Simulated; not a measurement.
# YAs, one cell by several methods

```
Y As
1.0
     0.00000    2.89300    2.89300
     2.89300    0.00000    2.89300
     2.89300    2.89300    0.00000
Y As
1 1
Direct
  0.00000 0.00000 0.00000
  0.50000 0.50000 0.50000
```

Atoms are numbered in the order listed.

The cell is COD entry 9008767, as deposited and not checked against the literature; nothing was relaxed.

All numbers are computed: DFT, PBEsol, PAW with the program's default frozen-core files, scalar-relativistic; DFT, PBEsol, all-electron PAW with datasets made for the crystal, scalar-relativistic; DFT, PBEsol, all-electron LAPW, scalar-relativistic.

For PAW: a Γ-centred 12×12×12 k mesh, Fermi–Dirac smearing of 0.05 eV, cutoff 420 eV, no spin polarisation; the PAW files were made with PBE, and the program remakes their frozen cores for this functional. The crystal-made all-electron datasets (AE datasets) take a cutoff of 300 eV at this cell. LAPW targets a basis error of 0.25 meV/atom. The runs share mesh, smearing and spin set-up. Plane-wave (PAW) pressures include the program's estimate of the Pulay term.

Stress and pressure are positive in compression.

Levels count from the Fermi level.

| quantity | PAW | AE datasets | LAPW |
| --- | --- | --- | --- |
| pressure (GPa) | -1.56 | -1.56 | -1.56 |
| highest filled level at X (eV) | -0.513 | -0.514 | -0.514 |
| lowest empty level at X (eV) | 3.197 | 3.197 | 3.198 |
| highest filled level at L (eV) | -2.036 | -2.036 | -2.036 |
| lowest empty level at L (eV) | 3.675 | 3.676 | 3.676 |

PAW's pressure differs from the LAPW value by about 0.01 GPa or less. Datasets made for the crystal and LAPW share parts of one code, so their agreement isn't an independent check.

Time and hardware: 3 timed runs behind this (inputs of 2 atoms) took 15 to 41 s of wall time each, on one thread of Arm Neoverse V1. Launch command: `dft run input.yaml --threads 1 --pin off --max-ram 3072MiB --backend cpu --events-out ev --progress --plain --runs-dir out`. The hosts were shared, so the times are rough. The program was a development build.
